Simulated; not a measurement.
**TiAu: how the settings move a single-point run**

How sensitive is a single-point run of TiAu to its settings? A reference run comes first, then one run with altered input.

Method: reference: DFT, PBE, all-electron LAPW, scalar-relativistic.

## 1. The system as given

The structure is orthorhombic, space group Pmma (No. 51). Conventional cell: a = 4.877 Å, b = 3.123 Å, c = 5.228 Å, α = 90.00°, β = 90.00°, γ = 90.00°. Ti (site symmetry mm2) is surrounded by 8 Au at 2.99 to 3.06 Å and 4 Ti at 3.08 to 3.12 Å. Au (site symmetry mm2) has 8 Ti at 2.99 to 3.06 Å and 4 Au at 3.05 to 3.12 Å as nearest neighbours.

Coordinates:

```
CELL_PARAMETERS angstrom
4.87685 0.00000 0.00000
0.00000 3.12282 0.00000
0.00000 0.00000 5.22814
ATOMIC_POSITIONS crystal
Ti 0.25000 0.00000 0.82019
Ti 0.75000 0.00000 0.17981
Au 0.25000 0.50000 0.32411
Au 0.75000 0.50000 0.67589
```

## 2. The reference run

input.yaml

```yaml
crystal:
  lattice:
    - [4.8768465495, 0.0, 0.0]
    - [0.0, 3.1228183613, 0.0]
    - [0.0, 0.0, 5.2281448689]
  atoms:
    - { symbol: Ti, position: [0.25, 0.0, 0.82019051], spin: 1.0 }
    - { symbol: Ti, position: [0.75, 0.0, 0.17980949], spin: 1.0 }
    - { symbol: Au, position: [0.25, 0.5, 0.32411048] }
    - { symbol: Au, position: [0.75, 0.5, 0.67588952] }
magnetization:
  spin_polarized: true
kpoints:
  mp_grid: { grid: [6, 10, 6] }
scf:
  occupations: { method: fermi_dirac, width: 0.03 }
hamiltonian:
  xc: pbe
  pseudopotentials: { kind: all_electron, lapw: { basis_error: 0.001 } }
output:
  forces: true
  stress: true
  eigenvalues: false
  populations: true
```

Started as:

```bash
$ dft run input.yaml --threads 2 --pin off --max-ram 6144MiB --backend cpu --events-out ev --progress --plain --runs-dir out
```

## 3. Changed: occupations.method cold, occupations.width 0.025

Changes to input.yaml since step 2:

```diff
@@ -15,3 +15,3 @@
 scf:
-  occupations: { method: fermi_dirac, width: 0.03 }
+  occupations: { method: cold, width: 0.025 }
 hamiltonian:
```

What does the calculation give? Wanted: for each run, ending; energy change; pressure; abs. moment; force.

The runs gave:

| run | ending | energy change | pressure (GPa) | abs. moment (μB) | force (eV/Å) | cycles | time |
| --- | --- | --- | --- | --- | --- | --- | --- |
| reference | converged | 0 | -14.3 | 2.36 | 0.12 | 13 | 1.9 min |
| 1: occupations.method cold, occupations.width 0.025 | converged | 0.0 meV/atom (σ→0) | -14.3 | 2.38 | 0.11 | 14 | 2.2 min |

Residual by cycle in the longest SCF loop of each run; runs are numbered as in the table. The quantity is the density residual dr2, in eV.

| cycle | reference | run 1 |
| --- | --- | --- |
| 1 | 3.44 | 3.43 |
| 2 | 0.17 | 0.17 |
| 3 | 0.123 | 0.123 |
| 5 | 0.00657 | 0.00722 |
| 6 | 0.00121 | 0.00119 |
| 7 | 1.4e-4 | 1.4e-4 |
| 8 | 3.3e-5 | 4.0e-5 |
| 9 | 7.9e-6 | 1.0e-5 |
| 10 | 2.2e-6 | 2.1e-5 |
| 12 | 4.0e-8 | 7.3e-7 |
| 13 | 1.8e-8 | 1.7e-7 |
| 14 | - | 5.7e-8 |

Changing the smearing hardly moves the energy: 0.0 meV/atom. Cost: 14 SCF cycles against 13. The structure is not at rest: the sound run finds -14 GPa, so these are no properties of the relaxed crystal. 

Cost: of two timed runs behind this (inputs of 4 atoms), the shorter needed 1.9 min of wall time and the longer 2.2 min, on 2 threads of Arm Neoverse V2. The hosts were shared, so the times are rough. The program was a development build.
